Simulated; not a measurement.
**Structures of YTl: which is lowest?**

Plane-wave DFT with scalar-relativistic PAW potentials, cutoff 420 eV, Γ-centred meshes chosen by cell and gap, Gaussian smearing with energies taken to zero width. Every cell was relaxed (cell and atoms) in a run of its own, within the symmetry of its start. Functional: PBEsol.

Relaxed structures (starts from databases or built by putting these elements on another compound's sites):
A. R-3m, 2 atoms in the computed cell, a = 3.720 Å, c = 14.073 Å; sites (symmetry × multiplicity) Tl -3m × 3, Y -3m × 3; start: built
B. Pm-3m, 2 atoms in the computed cell, a = 3.736 Å; sites (symmetry × multiplicity) Y m-3m × 1, Tl m-3m × 1; start: database
C. Cmcm, 4 atoms in the computed cell, a = 4.482 Å, b = 11.380 Å, c = 4.318 Å; sites (symmetry × multiplicity) Y m2m × 4, Tl m2m × 4; start: built

Rank them by energy. Could pressure change the order?

| structure | group | E − E(lowest) (meV/atom) | V (Å³/atom) | gap on mesh (eV) |
| --- | --- | --- | --- | --- |
| B | Pm-3m | 0.0 | 26.07 | 0.00 |
| C | Cmcm | 17.4 | 27.53 | 0.00 |
| A | R-3m | 114 | 28.11 | 0.00 |

B is lowest, 17 meV/atom under C. The lowest is also the densest of these, so pressure wouldn't bring one of the others in at first order. Other structures may lie lower than all of these, and vibrations aren't counted.

Spin-orbit coupling is left out, which matters for the bands of heavy elements. For Tl, Pb and Bi spin-orbit coupling shifts energies too.

Timing: 3 timed runs behind this (PBEsol cell relaxation; inputs of 2 to 4 atoms) needed 18 to 35 s of wall time each, on one thread of AMD EPYC 9R45 (Zen 5) or Arm Neoverse V1 (where recorded). Some hosts were shared with other jobs. The program was a development build.
